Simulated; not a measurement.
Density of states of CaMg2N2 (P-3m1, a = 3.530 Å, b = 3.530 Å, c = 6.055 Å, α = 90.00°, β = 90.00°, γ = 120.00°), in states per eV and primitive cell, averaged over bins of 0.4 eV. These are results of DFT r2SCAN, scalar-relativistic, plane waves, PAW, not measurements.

Plane waves to 500 eV, a k mesh through Γ of 9×9×4 on the computed 5-atom cell and Gaussian smearing (0.02 eV); no spin polarisation.

The cell is relaxed at this level. The states (both spins) are summed by tetrahedra on a 14×14×6 mesh at the self-consistent density. Energies are bin centres; the table starts no lower than −8 eV and ends at 6 eV, or lower where the solved bands end.

The gap is 2.77 eV at this level, with the zero inside it.

| E − E_F (eV) | total | N 2p | Mg 3s | Ca 4s | N 2s |
| --- | --- | --- | --- | --- | --- |
| -4.85 | 1.26 | 0.85 | 0.25 | 0.10 | 0.02 |
| -4.45 | 4.31 | 2.98 | 0.79 | 0.17 | 0.18 |
| -4.05 | 2.52 | 1.83 | 0.46 | 0.09 | 0.05 |
| -3.65 | 1.30 | 0.99 | 0.13 | 0.09 | 0.03 |
| -3.25 | 1.95 | 1.58 | 0.10 | 0.13 | 0.03 |
| -2.85 | 4.35 | 3.81 | 0.09 | 0.09 | 0.03 |
| -2.45 | 5.71 | 5.16 | 0.05 | 0.04 | 0.01 |
| -2.05 | 6.58 | 6.07 | 0.02 | 0.03 | 0.01 |
| -1.65 | 2.01 | 1.90 | 0.00 | 0.00 | 0.00 |
| -1.25 | 0.02 | 0.02 | 0.00 | 0.00 | 0.00 |
| -0.85 | 0.00 | 0.00 | 0.00 | 0.00 | 0.00 |
| -0.45 | 0.00 | 0.00 | 0.00 | 0.00 | 0.00 |
| -0.05 | 0.00 | 0.00 | 0.00 | 0.00 | 0.00 |
| 0.35 | 0.00 | 0.00 | 0.00 | 0.00 | 0.00 |
| 0.75 | 0.00 | 0.00 | 0.00 | 0.00 | 0.00 |
| 1.15 | 0.00 | 0.00 | 0.00 | 0.00 | 0.00 |
| 1.55 | 0.10 | 0.00 | 0.01 | 0.00 | 0.01 |
| 1.95 | 0.77 | 0.04 | 0.04 | 0.02 | 0.02 |
| 2.35 | 1.19 | 0.08 | 0.07 | 0.04 | 0.04 |
| 2.75 | 1.84 | 0.14 | 0.14 | 0.08 | 0.08 |
| 3.15 | 1.34 | 0.12 | 0.15 | 0.06 | 0.07 |
| 3.55 | 3.06 | 0.27 | 0.36 | 0.17 | 0.12 |
| 3.95 | 2.33 | 0.22 | 0.27 | 0.09 | 0.08 |
| 4.35 | 1.94 | 0.22 | 0.30 | 0.10 | 0.08 |
| 4.75 | 2.31 | 0.25 | 0.37 | 0.14 | 0.09 |
| 5.15 | 1.97 | 0.16 | 0.32 | 0.22 | 0.09 |
| 5.55 | 2.97 | 0.15 | 0.19 | 0.34 | 0.08 |

The columns after the total are the main Löwdin projections on the occupied valence shells of the potentials; 1 other is left out. The rest of the total lies in those, in shells that are empty in the free atom, which aren't projected, and between the atoms.

Whether CaMg2N2 exists in this form wasn't checked.

Cost: 1 run of about 1.7 core-minutes, on Arm Neoverse N1 (shared hosts).